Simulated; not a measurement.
A (001) slab of Ti$_{2}$C (R-3m (No. 166)), 10 planes, outer planes C (top) and C (bottom), with 10 atoms (Ti6C4) in a surface cell of A = 8.234 Å², as cut from the bulk:

```
CELL_PARAMETERS angstrom
3.08351 0.00000 0.00000
-1.54176 2.67040 0.00000
0.00000 0.00000 29.48198
ATOMIC_POSITIONS crystal
C 0.33333 0.66667 0.25439
Ti 0.00000 0.00000 0.29302
Ti 0.33333 0.66667 0.37950
C 0.00000 0.00000 0.41813
Ti 0.66667 0.33333 0.45676
Ti 0.00000 0.00000 0.54324
C 0.66667 0.33333 0.58187
Ti 0.33333 0.66667 0.62050
Ti 0.66667 0.33333 0.70698
C 0.33333 0.66667 0.74561
```

Level of theory: DFT PBE, scalar-relativistic, plane waves, PAW. Plane waves to 420 eV, a k mesh through Γ of 12×12×1 on the computed 10-atom cell and Gaussian smearing (0.10 eV); no spin polarisation.

The relaxed slab holds 3 formula units of Ti2C and 1 further C. Against those formula units in the bulk and the further C in its standard state it lies 5.321 eV higher. The formation energy of Ti2C from the standard states is -1.955 eV a formula unit (uncorrected, no zero-point or thermal terms).

(1) Over what range can the chemical potential of C vary, and what is the surface energy at both ends?

(2) How does its energy depend on growth conditions?

Answers

(1) In contact with the bulk, μ(C) + 2μ(Ti) is fixed. With Δμ counted from the standard states, Δμ(C) ≤ 0 keeps elemental C from forming, and Δμ(Ti) ≤ 0 requires Δμ(C) ≥ ΔH = -1.955 eV. Other compounds of C and Ti can narrow this range. Then γ, the mean of both faces, = [5.321 eV − 1.00·Δμ(C)]/(2A). At the C-rich end (Δμ = 0): 5.321/(2 × 8.234) × 16.02 = 5.18 J/m². At the C-poor end: (5.321 + 1.955)/(2 × 8.234) × 16.02 = 7.08 J/m².

(2) It carries an excess of C, so its energy falls by 0.97 J/m² for each eV that μ(C) rises: C-rich conditions lower it; whether it appears depends on the other terminations.

Timing: 6 of the runs behind this (inputs of 2 to 10 atoms) took 2.5 s to 5 min of wall time each (median 32 s), on 1 to 4 threads of AMD EPYC 7R43 (Zen 3) or Intel Xeon 6975P-C (Granite Rapids), where recorded. Of these: PBE single point (2 runs, 3 to 10 atoms), 6.8 to 57 s each on one thread; PBE cell relaxation (3 atoms), 68 s on one thread; PBE relaxation (10 atoms), 5 min on one thread. Each time covers all that its run computed. Some hosts were shared with other jobs. The program was a development build.
